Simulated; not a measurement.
## BiO under changes of volume

One of the cells (21.630 Å³/atom); the others are scaled copies at fixed shape and fractional positions:

```
CELL_PARAMETERS angstrom
1.99990 1.15464 3.12233
-1.99990 1.15464 3.12233
0.00000 -2.30928 3.12233
ATOMIC_POSITIONS crystal
Bi 0.00727 0.00727 0.00727
O 0.26773 0.26773 0.26773
```

The cell comes from a database or a generator and needn't be the stable form of this composition.

| Property | Result |
| --- | --- |
| Program | unnamed code |
| Functional | PBEsol |
| Potentials or basis | JTH PAW |
| Cutoff | 1800 eV (not typed: the program's choice for these potentials) |
| k mesh | 8 × 8 × 8 |
| Occupations | fermi-dirac, width 0.05 eV |
| Spin | no spin polarisation |

```tsv
volume (Å³/atom)	energy over the lowest point (meV/atom)	pressure (GPa)	largest force (eV/Å)
20.332	?	?	?
20.765	0.00	0.4	0.018
21.197	1.33	-1.4	0.028
21.630	7.16	-2.9	0.036
22.063	17.00	-4.3	0.044
22.495	30.42	-5.6	0.052
22.928	47.04	-6.7	0.058
```

What does the run at 20.332 Å³/atom give?

Energy over the lowest point 3.70 meV/atom; pressure 2.4 GPa; largest force 0.008 eV/Å.

Worked out: A Birch-Murnaghan fit of order 3 (a polynomial in V^(-2/3)) to the other rows has its minimum at 20.86 Å³/atom with B0 = V·E''(V) = 88 GPa and B' = 4.5 at fixed shape and positions, which overstates the stiffness. It gives 3.72 meV/atom at 20.332 Å³/atom, against the run's 3.70, and -dE/dV = 2.4 GPa, against 2.4.

Energies are extrapolated to zero smearing.

Caveats: an odd number of electrons without spin polarisation forces a metal; a magnetic or distorted state may lie lower.

Run times: 7 timed runs behind this (PBEsol single point; inputs of 2 atoms) needed 18 to 31 s of wall time each (median 20 s), on 2 threads of AMD EPYC 7R43 (Zen 3). Launch command: `dft run input.yaml --threads 2 --pin off --max-ram 5632MiB --backend cpu --events-out ev --progress --plain --runs-dir out`. The hosts were shared with other jobs. The program was a development build.
